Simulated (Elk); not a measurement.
# MgS (Niningerite) in Elk: the effect of volume scale

MgS (Niningerite):

```
CELL_PARAMETERS angstrom
0.00000 2.46446 2.46446
2.46446 0.00000 2.46446
2.46446 2.46446 0.00000
ATOMIC_POSITIONS crystal
S 0.50000 0.50000 0.50000
Mg 0.00000 0.00000 0.00000
```

The cell isn't the ideal one: volume scaled by 0.85.

Alike in all runs:

- Program: Elk 11.2.3 (patched build)
- Task: band structure
- Functional: PBEsol
- Potentials or basis: APW+lo
- rgkmax: 8
- k mesh: 9 × 9 × 9
- Occupations: fermi-dirac, width 0.05 eV
- Spin: no spin polarisation

```tsv
volume scale	gap on the mesh (eV)
0.85	3.15
0.9	?
0.95	2.94
1	2.84
1.05	2.74
1.1	2.64
```

Problem. What does the run with volume scale 0.9 give?

Solution. gap on the mesh 3.05 eV.

Worked out: A straight line through the other rows of the gap on the mesh, of slope -2.04 eV per unit of volume scale, gives 3.05 eV, against the run's 3.05.

Caveats: the mesh misses the band edges, which the band path finds closer together.

Runs at the PBE level aren't shown here.

Time and hardware: 6 timed runs behind this (PBEsol band structure; inputs of 2 atoms) took 11 to 13 s of wall time each (median 11 s), on 2 threads of Arm Neoverse V1. Launch command: `OMP_NUM_THREADS=2 elk`. The hosts were shared, so the times are rough.
